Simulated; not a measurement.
# Searching the electronic states of Ti2CS

Aim: see which self-consistent states Ti2CS reaches from different starts at one fixed geometry, and which of them is lowest. Ti$_{2}$CS is taken in its deposited structure (space group P6_3/mmc), 8 atoms in the cell. Source: COD entry 9008971.

Computed with an electronic-structure code (DFT PBEsol+U, PAW, plane waves, scalar-relativistic; U − J = 3 eV on Ti d, unless a step's input says otherwise).

## (1) The structure to begin with

The structure is hexagonal, space group P6_3/mmc (No. 194). The conventional cell has a = 3.210 Å, b = 3.210 Å, c = 11.200 Å, α = 90.00°, β = 90.00°, γ = 120.00°. Ti (site symmetry 3m) has 3 C at 2.16 Å and 3 S at 2.51 Å as nearest neighbours. C (site symmetry -3m) is surrounded by 6 Ti at 2.16 Å. Around S (site symmetry -6m2) lie 6 Ti at 2.51 Å.

As a file:

```xyz
8
Lattice="3.2100 0.0000 0.0000 -1.6050 2.7799 0.0000 0.0000 0.0000 11.2000" Properties=species:S:1:pos:R:3 pbc="T T T"
Ti    0.0000    1.8533    1.1088
Ti    1.6050    0.9266    6.7088
Ti    0.0000    1.8533    4.4912
Ti    1.6050    0.9266   10.0912
C     0.0000    0.0000    0.0000
C     0.0000    0.0000    5.6000
S     1.6050    0.9266    2.8000
S     0.0000    1.8533    8.4000
```

Atoms are counted from 1 in the order of input.yaml (S8 and so on).

Planned first: parallel moments, plain SCF; opposed moments ++--, plain SCF; no spin polarisation; spin on, no moments given (the program may seed its own), plain SCF; opposed moments +++-, plain SCF. What is tried next depends on their ends.

A plain SCF has the search for lower states switched off and ends at the first converged state. Ends within 0.2 meV/atom and 0.1 μB count as one state.

The total moment includes the space between the atomic spheres.

## (2) Parallel moments, plain SCF

File input.yaml:

```yaml
crystal:
  lattice:
    - [3.20999933, 0.0, 0.0]
    - [-1.60499967, 2.77994097, 0.0]
    - [0.0, 0.0, 11.2]
  atoms:
    - { symbol: Ti, position: [0.33333333, 0.66666667, 0.099], spin: 1.0 }
    - { symbol: Ti, position: [0.66666667, 0.33333333, 0.599], spin: 1.0 }
    - { symbol: Ti, position: [0.33333333, 0.66666667, 0.401], spin: 1.0 }
    - { symbol: Ti, position: [0.66666667, 0.33333333, 0.901], spin: 1.0 }
    - { symbol: C, position: [0.0, 0.0, 0.0] }
    - { symbol: C, position: [0.0, 0.0, 0.5] }
    - { symbol: S, position: [0.66666667, 0.33333333, 0.25] }
    - { symbol: S, position: [0.33333333, 0.66666667, 0.75] }
magnetization:
  spin_polarized: true
hamiltonian:
  xc: pbesol
  pseudopotentials: { kind: paw }
  hubbard: { sites: [{ species: Ti, l: d, u_eff: 3.0 }] }
basis:
  ecutwfc: 420
kpoints:
  mp_grid: { grid: [8, 8, 2] }
scf:
  occupations: { method: fermi_dirac, width: 0.05 }
  lower_state_search: "off"
output:
  forces: true
  stress: true
```

The log of the run, cut to the lines that bear on the results:

```text
Ti: projections on atomic orbitals take those of the free atom [Ne] 3s2 3p6 3d2 4s2, of charge +0.00 (hamiltonian.pseudopotentials.projection_atoms); the dataset's partial waves leave at most 4.1e-7 of an orbital's norm unspanned inside its sphere
C: projections on atomic orbitals take those of the free atom [He] 2s2 2p2, of charge +0.00 (hamiltonian.pseudopotentials.projection_atoms); the dataset's partial waves leave at most 3.7e-9 of an orbital's norm unspanned inside its sphere
S: projections on atomic orbitals take those of the free atom [Ne] 3s2 3p4, of charge +0.00 (hamiltonian.pseudopotentials.projection_atoms); the dataset's partial waves leave at most 1.6e-7 of an orbital's norm unspanned inside its sphere
[...]
Pseudopotentials: kind: paw
Pseudopotential: Ti, paw, valence charge 12, recommended cutoff 420 eV (normal), Ti.paw
Pseudopotential: C, paw, valence charge 4, recommended cutoff 420 eV (normal), C.paw
Pseudopotential: S, paw, valence charge 6, recommended cutoff 420 eV (normal), S.paw
Functional definition: PBEsol
[...]
Crystal: 8 atoms, lattice volume = 99.944 Å³
Basis set: ecut = 420 eV, 1993 PW (Γ), exchange–correlation on 48×48×150 points (8 copies of the dense FFT grid, shifted against one another)
Bands: 44, of which v1, the nominal top of the filled ones, is band 34 counted from 1 (33 counted from 0)
Symmetry: 24 space group operations
Space group: P63/mmc (ITA 194), of the structure as read, at distance tolerance 4.6e-5 Å
[...]
WARN: the starting moments were not kept: the SCF closed with an absolute magnetisation of 4.4e-6 μB, where they sum to 4 μB in size (4 sites). That is at most 0.1 of that sum. Measured as dr2_m measures the in/out step, that magnetisation stands 2.0e-12 eV from none, at or under the [...]
the last iteration of the SCF fills more bands at one k-point than at another: 32 at σ=↑ k=1 and 35 at σ=↑ k=0; 32 at σ=↓ k=1 and 35 at σ=↓ k=0 (a band counts as filled where it holds over half of its capacity, the bands of one level by their mean; [...]
SCF converged after 18 iterations
Magnetization: 0.0000 μB (34.0000 up, 34.0000 down)
Absolute magnetization: 0.0000 μB (∫|ρ↑−ρ↓|, with the PAW one-centre terms)
Spin contamination: 0.0000 ħ² per cell (⟨S²⟩ above its minimum at these occupations)
[...]
Free energy (F): -12157.565703 eV
[...]
E sigma→0 (E₀):  -12157.555977 eV
Entropy (-TS):   -0.019453 eV (-2.432 meV/atom)
Fermi energy:    14.572003 eV
[...]
--- Forces (eV/Å), atoms counted from 1 ---
  atom   1  Ti     0.00000000     0.00000000    -0.02032503
  atom   2  Ti    -0.00000000     0.00000000    -0.02032503
  atom   3  Ti     0.00000000    -0.00000000     0.02032503
  atom   4  Ti    -0.00000000     0.00000000     0.02032503
  atom   5  C      0.00000000     0.00000000     0.00000000
  atom   6  C     -0.00000000    -0.00000000     0.00000000
  atom   7  S     -0.00000000     0.00000000     0.00000000
  atom   8  S      0.00000000    -0.00000000     0.00000000
[...]
--- Stress (GPa, compression-positive) ---
       -3.012703       0.000000       0.000000
        0.000000      -3.012703       0.000000
        0.000000       0.000000      -0.874460
  P = ⅓ Tr σ = -2.3000 GPa (-23.000 kbar)
Occupation matrices written to <dir>
```

Wall time 12 s (2 threads of an Arm CPU, shared host); peak memory 0.54 GiB.

Result: non-magnetic, no gap on the k-mesh.

## (3) Opposed moments ++--, plain SCF

Changes to input.yaml since step 2:

```diff
@@ -8,4 +8,4 @@
     - { symbol: Ti, position: [0.66666667, 0.33333333, 0.599], spin: 1.0 }
-    - { symbol: Ti, position: [0.33333333, 0.66666667, 0.401], spin: 1.0 }
-    - { symbol: Ti, position: [0.66666667, 0.33333333, 0.901], spin: 1.0 }
+    - { symbol: Ti, position: [0.33333333, 0.66666667, 0.401], spin: -1.0 }
+    - { symbol: Ti, position: [0.66666667, 0.33333333, 0.901], spin: -1.0 }
     - { symbol: C, position: [0.0, 0.0, 0.0] }
```

The log of the run, cut to the lines that bear on the results:

```text
[... 14 lines as in an earlier run ...]
Symmetry: 12 space group operations
Space group: P63mc (ITA 186), of the structure as read, at distance tolerance 4.6e-5 Å
Magnetic group: BNS 194.265 (UNI 1495), of the structure as read, at distance tolerance 4.6e-5 Å
[... 12 lines as in an earlier run ...]
Starting moments: Σ|m| = 4 μB on 4 of 8 sites
Starting magnetic order: antiferromagnet; an inversion exchanges its spin sublattices: spin-degenerate at every k-point
[... 2 lines as in an earlier run ...]
SCF iter   1: F=—  HF=-12163.327040 eV  |F-HF|=—  |Δ(HF+E_count)|=         —  Δρ=6.46e-2 (↑6.46e-2 ↓6.46e-2)  dr2=3.14e1  dr2_m=1.07e0  M=0.000 μB ∫|m|=2.035 μB  β_m=0.30  ethr=3.10e-3  ⟨swp⟩=5.3  Hψ=6869  notcnv=0  defer=14
[...]
[... 1 line as in an earlier run ...]
[...]
spin-set hold released at iteration 9 (site moments contracting): the magnetisation degrees of freedom join the quasi-Newton model from the next iteration; the mixer history was flushed
[...]
SCF iter  19: F=-12157.565703 eV  HF=-12157.565703 eV  |F-HF|=1.09e-11  |Δ(HF+E_count)|=   1.14e-9  Δρ=1.95e-7 (↑1.90e-7 ↓1.95e-7)  dr2=7.29e-11  dr2_m=2.48e-11  M=-0.000 μB ∫|m|=0.000 μB  ethr=1.00e-12  ⟨swp⟩=1.0  Hψ=4785  notcnv=0
WARN: the starting moments were not kept: the SCF closed with an absolute magnetisation of 1.9e-5 μB, where they sum to 4 μB in size (4 sites). That is at most 0.1 of that sum. Measured as dr2_m measures the in/out step, that magnetisation stands 3.5e-11 eV from none, at or under the [...]
[... 1 line as in an earlier run ...]
[...]
SCF converged after 19 iterations
Magnetization: -0.0000 μB (34.0000 up, 34.0000 down)
Absolute magnetization: 0.0000 μB (∫|ρ↑−ρ↓|, with the PAW one-centre terms)
Spin contamination: 0.0000 ħ² per cell (⟨S²⟩ above its minimum at these occupations)
[...]
Free energy (F): -12157.565703 eV
[...]
E sigma→0 (E₀):  -12157.555977 eV
Entropy (-TS):   -0.019453 eV (-2.432 meV/atom)
Fermi energy:    14.572004 eV
[... 33 lines left out: energy terms, forces, stress ...]
Occupation matrices written to <dir>
```

It took 21 s on 2 threads of an Arm CPU, shared host; peak memory 0.49 GiB.

Nothing new: the 19 iterations lead to the state found in step 2 (non-magnetic).

## (4) No spin polarisation

File input.yaml:

```yaml
crystal:
  lattice:
    - [3.20999933, 0.0, 0.0]
    - [-1.60499967, 2.77994097, 0.0]
    - [0.0, 0.0, 11.2]
  atoms:
    - { symbol: Ti, position: [0.33333333, 0.66666667, 0.099] }
    - { symbol: Ti, position: [0.66666667, 0.33333333, 0.599] }
    - { symbol: Ti, position: [0.33333333, 0.66666667, 0.401] }
    - { symbol: Ti, position: [0.66666667, 0.33333333, 0.901] }
    - { symbol: C, position: [0.0, 0.0, 0.0] }
    - { symbol: C, position: [0.0, 0.0, 0.5] }
    - { symbol: S, position: [0.66666667, 0.33333333, 0.25] }
    - { symbol: S, position: [0.33333333, 0.66666667, 0.75] }
hamiltonian:
  xc: pbesol
  pseudopotentials: { kind: paw }
  hubbard: { sites: [{ species: Ti, l: d, u_eff: 3.0 }] }
basis:
  ecutwfc: 420
kpoints:
  mp_grid: { grid: [8, 8, 2] }
scf:
  occupations: { method: fermi_dirac, width: 0.05 }
  lower_state_search: "off"
output:
  forces: true
  stress: true
```

The log of the run, cut to the lines that bear on the results:

```text
[... 13 lines as in an earlier run ...]
Bands: 42, of which v1, the nominal top of the filled ones, is band 34 counted from 1 (33 counted from 0)
[... 13 lines as in an earlier run ...]
[...]
[... 2 lines as in an earlier run ...]
SCF iter   1: F=—  HF=-12163.883719 eV  |F-HF|=—  |Δ(HF+E_count)|=         —  Δρ=1.10e-1  dr2=3.03e1  ethr=3.10e-3  ⟨swp⟩=5.2  Hψ=3310  notcnv=0  defer=1
[...]
SCF iter  10: F=-12157.565703 eV  HF=-12157.565703 eV  |F-HF|=9.42e-10  |Δ(HF+E_count)|=   2.42e-8  Δρ=1.76e-6  dr2=2.73e-9  ethr=1.47e-10  ⟨swp⟩=8.8  Hψ=3369  notcnv=0
the last iteration of the SCF fills more bands at one k-point than at another: 32 at k=1 and 35 at k=0 (a band counts as filled where it holds over half of its capacity, the bands of one level by their mean; [...]
SCF converged after 10 iterations
Free energy (F): -12157.565703 eV
[...]
E sigma→0 (E₀):  -12157.555977 eV
Entropy (-TS):   -0.019453 eV (-2.432 meV/atom)
Fermi energy:    14.571999 eV
[... 33 lines left out: energy terms, forces, stress ...]
Occupation matrices written to <dir>
```

Run time: 4.3 s. Hardware: 2 threads of an Arm CPU, shared host; peak memory 0.47 GiB.

The run ends in the same state as step 2 (non-magnetic); it took 10 iterations.

## (5) Spin on, no moments given (the program may seed its own), plain SCF

Changes to input.yaml since step 4:

```diff
@@ -28 +28,3 @@
   stress: true
+magnetization:
+  spin_polarized: true
```

The log of the run, cut to the lines that bear on the results:

```text
[... 3 lines as in an earlier run ...]
band count auto-derived: 46 (N_el = 68.0; filled up to band 34; 42 by the electrons, moments and atoms)
[... 10 lines as in an earlier run ...]
Bands: 46, of which v1, the nominal top of the filled ones, is band 34 counted from 1 (33 counted from 0)
[... 16 lines as in an earlier run ...]
SCF iter   1: F=—  HF=-12164.065209 eV  |F-HF|=—  |Δ(HF+E_count)|=         —  Δρ=5.55e-2 (↑5.55e-2 ↓5.55e-2)  dr2=3.12e1  dr2_m=0.00e0  M=0.000 μB ∫|m|=0.000 μB  β_m=0.30  ethr=3.10e-3  ⟨swp⟩=5.9  Hψ=3585  notcnv=0  defer=3
[...]
[... 1 line as in an earlier run ...]
[...]
SCF iter  15: F=-12157.565703 eV  HF=-12157.565703 eV  |F-HF|=1.94e-8  |Δ(HF+E_count)|=   1.30e-7  Δρ=1.42e-6 (↑1.42e-6 ↓1.42e-6)  dr2=2.61e-8  dr2_m=0.00e0  M=0.000 μB ∫|m|=0.000 μB  ethr=1.47e-10  ⟨swp⟩=3.0  Hψ=2840  notcnv=0
[... 1 line as in an earlier run ...]
[...]
this state was not tested for a lower state beside it, because too few of the mixer's solves of this state at the end of the SCF gave a reading for the test (the SCF was short, the solves that were read can be of a state that the SCF has left, the mixer's history had been emptied shortly [...]
SCF converged after 15 iterations
Magnetization: 0.0000 μB (34.0000 up, 34.0000 down)
Absolute magnetization: 0.0000 μB (∫|ρ↑−ρ↓|)
Spin contamination: 0.0000 ħ² per cell (⟨S²⟩ above its minimum at these occupations)
Per-site moments (μB) at R_I (Å): [(0.0, 0.8908601984400422), (0.0, 0.890860198440042), (0.0, 0.890860198440042), (0.0, 0.8908601984400422), (0.0, 0.8908601984400422), (0.0, 0.890860198440042), (0.0, 1.0349440048450116), (0.0, 1.0349440048450116)]
Free energy (F): -12157.565703 eV
[...]
E sigma→0 (E₀):  -12157.555977 eV
Entropy (-TS):   -0.019453 eV (-2.432 meV/atom)
Fermi energy:    14.572031 eV
[... 33 lines left out: energy terms, forces, stress ...]
Occupation matrices written to <dir>
```

Wall time 7.7 s (2 threads of an Arm CPU, shared host); peak memory 0.53 GiB.

Nothing new: the 15 iterations lead to the state found in step 2 (non-magnetic).

## (6) Opposed moments +++-, plain SCF

File input.yaml:

```yaml
crystal:
  lattice:
    - [3.20999933, 0.0, 0.0]
    - [-1.60499967, 2.77994097, 0.0]
    - [0.0, 0.0, 11.2]
  atoms:
    - { symbol: Ti, position: [0.33333333, 0.66666667, 0.099], spin: 1.0 }
    - { symbol: Ti, position: [0.66666667, 0.33333333, 0.599], spin: 1.0 }
    - { symbol: Ti, position: [0.33333333, 0.66666667, 0.401], spin: 1.0 }
    - { symbol: Ti, position: [0.66666667, 0.33333333, 0.901], spin: -1.0 }
    - { symbol: C, position: [0.0, 0.0, 0.0] }
    - { symbol: C, position: [0.0, 0.0, 0.5] }
    - { symbol: S, position: [0.66666667, 0.33333333, 0.25] }
    - { symbol: S, position: [0.33333333, 0.66666667, 0.75] }
magnetization:
  spin_polarized: true
hamiltonian:
  xc: pbesol
  pseudopotentials: { kind: paw }
  hubbard: { sites: [{ species: Ti, l: d, u_eff: 3.0 }] }
basis:
  ecutwfc: 420
kpoints:
  mp_grid: { grid: [8, 8, 2] }
scf:
  occupations: { method: fermi_dirac, width: 0.05 }
  lower_state_search: "off"
output:
  forces: true
  stress: true
```

The log of the run, cut to the lines that bear on the results:

```text
[... 14 lines as in an earlier run ...]
Symmetry: 6 space group operations
Space group: P3m1 (ITA 156), of the structure as read, at distance tolerance 4.6e-5 Å
Magnetic group: BNS 156.49 (UNI 1279), of the structure as read, at distance tolerance 4.6e-5 Å
k-points: 20 of 128 (time reversal used)
[... 11 lines as in an earlier run ...]
Starting moments: Σ|m| = 4 μB on 4 of 8 sites
[... 2 lines as in an earlier run ...]
SCF iter   1: F=—  HF=-12163.304054 eV  |F-HF|=—  |Δ(HF+E_count)|=         —  Δρ=6.99e-2 (↑6.99e-2 ↓6.00e-2)  dr2=3.12e1  dr2_m=1.14e0  M=0.614 μB ∫|m|=2.098 μB  β_m=0.30  ethr=3.10e-3  ⟨swp⟩=5.5  Hψ=6945  notcnv=0
[...]
[... 1 line as in an earlier run ...]
[...]
spin-set hold released at iteration 9 (site moments contracting): the magnetisation degrees of freedom join the quasi-Newton model from the next iteration; the mixer history was flushed
[...]
SCF iter  28: F=-12157.565703 eV  HF=-12157.565703 eV  |F-HF|=1.00e-10  |Δ(HF+E_count)|=  8.91e-10  Δρ=2.37e-7 (↑2.37e-7 ↓1.96e-7)  dr2=1.33e-10  dr2_m=3.14e-11  M=-0.000 μB ∫|m|=0.000 μB  ethr=1.04e-12  ⟨swp⟩=1.0  Hψ=4754  notcnv=0
WARN: the starting moments were not kept: the SCF closed with an absolute magnetisation of 5.6e-5 μB, where they sum to 4 μB in size (4 sites). That is at most 0.1 of that sum. Measured as dr2_m measures the in/out step, that magnetisation stands 3.9e-10 eV from none, at or under the [...]
[... 1 line as in an earlier run ...]
[...]
SCF converged after 28 iterations
Magnetization: -0.0000 μB (34.0000 up, 34.0000 down)
Absolute magnetization: 0.0001 μB (∫|ρ↑−ρ↓|, with the PAW one-centre terms)
Spin contamination: 0.0000 ħ² per cell (⟨S²⟩ above its minimum at these occupations)
[...]
Free energy (F): -12157.565703 eV
[...]
E sigma→0 (E₀):  -12157.555977 eV
Entropy (-TS):   -0.019453 eV (-2.432 meV/atom)
Fermi energy:    14.572004 eV
[... 33 lines left out: energy terms, forces, stress ...]
Occupation matrices written to <dir>
```

Wall time 26 s (2 threads of an Arm CPU, shared host); peak memory 0.49 GiB.

This is the state of step 2 again (non-magnetic), after 28 iterations.

## (7) Parallel moments scaled by 0.03, plain SCF

Changes to input.yaml since step 6:

```diff
@@ -6,6 +6,6 @@
   atoms:
-    - { symbol: Ti, position: [0.33333333, 0.66666667, 0.099], spin: 1.0 }
-    - { symbol: Ti, position: [0.66666667, 0.33333333, 0.599], spin: 1.0 }
-    - { symbol: Ti, position: [0.33333333, 0.66666667, 0.401], spin: 1.0 }
-    - { symbol: Ti, position: [0.66666667, 0.33333333, 0.901], spin: -1.0 }
+    - { symbol: Ti, position: [0.33333333, 0.66666667, 0.099], spin: 0.03 }
+    - { symbol: Ti, position: [0.66666667, 0.33333333, 0.599], spin: 0.03 }
+    - { symbol: Ti, position: [0.33333333, 0.66666667, 0.401], spin: 0.03 }
+    - { symbol: Ti, position: [0.66666667, 0.33333333, 0.901], spin: 0.03 }
     - { symbol: C, position: [0.0, 0.0, 0.0] }
```

The log of the run, cut to the lines that bear on the results:

```text
[... 13 lines as in an earlier run ...]
Bands: 43, of which v1, the nominal top of the filled ones, is band 34 counted from 1 (33 counted from 0)
[... 15 lines as in an earlier run ...]
Starting moments: Σ|m| = 0.12 μB on 4 of 8 sites
[... 2 lines as in an earlier run ...]
SCF iter   1: F=—  HF=-12164.064571 eV  |F-HF|=—  |Δ(HF+E_count)|=         —  Δρ=5.58e-2 (↑5.58e-2 ↓5.51e-2)  dr2=3.12e1  dr2_m=1.24e-3  M=0.034 μB ∫|m|=0.057 μB  β_m=0.30  ethr=3.10e-3  ⟨swp⟩=5.3  Hψ=6772  notcnv=0
[...]
[... 1 line as in an earlier run ...]
[...]
spin-set hold released at iteration 8 (site moments contracting): the magnetisation degrees of freedom join the quasi-Newton model from the next iteration; the mixer history was flushed
[...]
SCF iter  17: F=-12157.565703 eV  HF=-12157.565703 eV  |F-HF|=7.64e-11  |Δ(HF+E_count)|=  5.46e-10  Δρ=2.40e-7 (↑1.50e-7 ↓2.40e-7)  dr2=1.27e-10  dr2_m=4.32e-12  M=0.000 μB ∫|m|=0.000 μB  ethr=2.42e-12  ⟨swp⟩=1.0  Hψ=4239  notcnv=0
WARN: the starting moments were not kept: the SCF closed with an absolute magnetisation of 1.5e-5 μB, where they sum to 0.12 μB in size (4 sites). That is at most 0.1 of that sum. Measured as dr2_m measures the in/out step, that magnetisation stands 2.0e-11 eV from none, at or under the [...]
[... 1 line as in an earlier run ...]
[...]
SCF converged after 17 iterations
Magnetization: 0.0000 μB (34.0000 up, 34.0000 down)
Absolute magnetization: 0.0000 μB (∫|ρ↑−ρ↓|, with the PAW one-centre terms)
Spin contamination: 0.0000 ħ² per cell (⟨S²⟩ above its minimum at these occupations)
[...]
Free energy (F): -12157.565703 eV
[...]
E sigma→0 (E₀):  -12157.555977 eV
Entropy (-TS):   -0.019453 eV (-2.432 meV/atom)
Fermi energy:    14.572003 eV
[... 33 lines left out: energy terms, forces, stress ...]
Occupation matrices written to <dir>
```

Run time: 11 s. Hardware: 2 threads of an Arm CPU, shared host; peak memory 0.54 GiB.

This is the state of step 2 again (non-magnetic), after 17 iterations.

## (8) Moments ++++ scaled by 1.4, plain SCF

Changes to input.yaml since step 7:

```diff
@@ -6,6 +6,6 @@
   atoms:
-    - { symbol: Ti, position: [0.33333333, 0.66666667, 0.099], spin: 0.03 }
-    - { symbol: Ti, position: [0.66666667, 0.33333333, 0.599], spin: 0.03 }
-    - { symbol: Ti, position: [0.33333333, 0.66666667, 0.401], spin: 0.03 }
-    - { symbol: Ti, position: [0.66666667, 0.33333333, 0.901], spin: 0.03 }
+    - { symbol: Ti, position: [0.33333333, 0.66666667, 0.099], spin: 1.4 }
+    - { symbol: Ti, position: [0.66666667, 0.33333333, 0.599], spin: 1.4 }
+    - { symbol: Ti, position: [0.33333333, 0.66666667, 0.401], spin: 1.4 }
+    - { symbol: Ti, position: [0.66666667, 0.33333333, 0.901], spin: 1.4 }
     - { symbol: C, position: [0.0, 0.0, 0.0] }
```

The log of the run, cut to the lines that bear on the results:

```text
[... 13 lines as in an earlier run ...]
Bands: 45, of which v1, the nominal top of the filled ones, is band 34 counted from 1 (33 counted from 0)
[... 15 lines as in an earlier run ...]
Starting moments: Σ|m| = 5.6 μB on 4 of 8 sites
[... 2 lines as in an earlier run ...]
SCF iter   1: F=—  HF=-12162.452688 eV  |F-HF|=—  |Δ(HF+E_count)|=         —  Δρ=8.53e-2 (↑8.53e-2 ↓6.47e-2)  dr2=3.06e1  dr2_m=2.55e0  M=1.800 μB ∫|m|=2.854 μB  β_m=0.30  ethr=3.10e-3  ⟨swp⟩=6.2  Hψ=7051  notcnv=0
[...]
[... 1 line as in an earlier run ...]
[...]
spin-set hold released at iteration 8 (site moments contracting): the magnetisation degrees of freedom join the quasi-Newton model from the next iteration; the mixer history was flushed
[...]
SCF iter  18: F=-12157.565703 eV  HF=-12157.565703 eV  |F-HF|=1.06e-10  |Δ(HF+E_count)|=  2.24e-10  Δρ=1.69e-7 (↑1.69e-7 ↓1.43e-7)  dr2=1.76e-10  dr2_m=6.07e-12  M=-0.000 μB ∫|m|=0.000 μB  ethr=2.35e-12  ⟨swp⟩=1.0  Hψ=4291  notcnv=0
WARN: the starting moments were not kept: the SCF closed with an absolute magnetisation of 6.3e-6 μB, where they sum to 5.6 μB in size (4 sites). That is at most 0.1 of that sum. Measured as dr2_m measures the in/out step, that magnetisation stands 2.4e-12 eV from none, at or under the [...]
[... 1 line as in an earlier run ...]
[...]
SCF converged after 18 iterations
Magnetization: -0.0000 μB (34.0000 up, 34.0000 down)
Absolute magnetization: 0.0000 μB (∫|ρ↑−ρ↓|, with the PAW one-centre terms)
Spin contamination: 0.0000 ħ² per cell (⟨S²⟩ above its minimum at these occupations)
[...]
Free energy (F): -12157.565703 eV
[...]
E sigma→0 (E₀):  -12157.555977 eV
Entropy (-TS):   -0.019453 eV (-2.432 meV/atom)
Fermi energy:    14.572002 eV
[... 33 lines left out: energy terms, forces, stress ...]
Occupation matrices written to <dir>
```

It took 11 s on 2 threads of an Arm CPU, shared host; peak memory 0.54 GiB.

The run ends in the same state as step 2 (non-magnetic); it took 18 iterations.

(Part 1 of 2 ends here.)
